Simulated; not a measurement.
# PbSe (Clausthalite): the effect of target pressure

Crystal: PbSe (Clausthalite).

```
Pb Se
1.0
     0.00000    3.06065    3.06065
     3.06065    0.00000    3.06065
     3.06065    3.06065    0.00000
Pb Se
1 1
Direct
  0.00000 0.00000 0.00000
  0.50000 0.50000 0.50000
```

Alike in all runs:

```yaml
Program: an electronic-structure code
Task: relaxation of cell and atoms
Functional: PBEsol
Potentials_or_basis: all-electron LAPW, scalar-relativistic
Basis_error_allowed: 0.001 eV/atom
k_mesh: 8 × 8 × 8
Occupations: fermi-dirac, width 0.05 eV
Spin: no spin polarisation
```

Each run relaxes the cell or the atoms first.

Task: One run gave: relaxed volume 26.23 Å³/atom. Which target pressure did it use?
A. 5 GPa
B. 10 GPa
C. 30 GPa
D. 20 GPa
E. 0 GPa

Result: A.

```csv
target pressure,relaxed volume (Å³/atom)
0 GPa,28.40
5 GPa,26.23
10 GPa,24.71
20 GPa,22.61
30 GPa,21.16
```

Caveats: the volume moved by over 15 % (some runs).

Run times: 5 timed runs behind this (PBEsol cell relaxation; inputs of 2 atoms) needed 27 to 44 s of wall time each (median 37 s), on one thread of Arm Neoverse V1. The hosts were shared, so the times are rough. The program was a development build.
